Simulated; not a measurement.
CuO:

```
Cu O
1.0
     0.00000   -2.11656   -2.11656
    -2.11656    0.00000   -2.11656
     2.11656    2.11656   -4.23312
Cu O
2 2
Direct
  0.50389 0.47699 0.48801
  0.00389 0.97699 0.98801
  0.74611 0.77301 0.76199
  0.24611 0.27301 0.26199
```

The cell comes from a database or a generator and needn't be the stable form of this composition.

Program: an electronic-structure code. Alike in all runs: potentials or basis built-in PAW; no spin polarisation; cell as given; smearing fermi-dirac 0.05 eV.

Task: Order these runs on this cell by their pressure, lowest first.
A. level PBE; k mesh 8 × 8 × 4; cutoff (eV) 420
B. level r2SCAN; k mesh 10 × 10 × 6; cutoff (eV) 500; points for each segment of the path 14
C. level PBE; k mesh 10 × 10 × 6; cutoff (eV) 250

Result: B (-2.0 GPa), C (3.4 GPa), A (5.6 GPa).

Caveats: the run has no spin polarisation; the pressure holds a Pulay correction of +199.5 GPa for the finite cutoff (some runs); the cutoff lies under the one recommended for these potentials (some runs); the PAW data sets come from PBE, with cores solved anew for the run's functional, which leaves a small shift of forces and pressure (some runs).

Wall-clock times with 4 atoms in the input: PBE single point (2 runs), 6.2 to 12 s each; r2SCAN band structure, 54 s. They ran on 2 threads of Arm Neoverse V1. The times give a sense of scale, and aren't a controlled comparison. The hosts were shared with other jobs. The program was a development build.
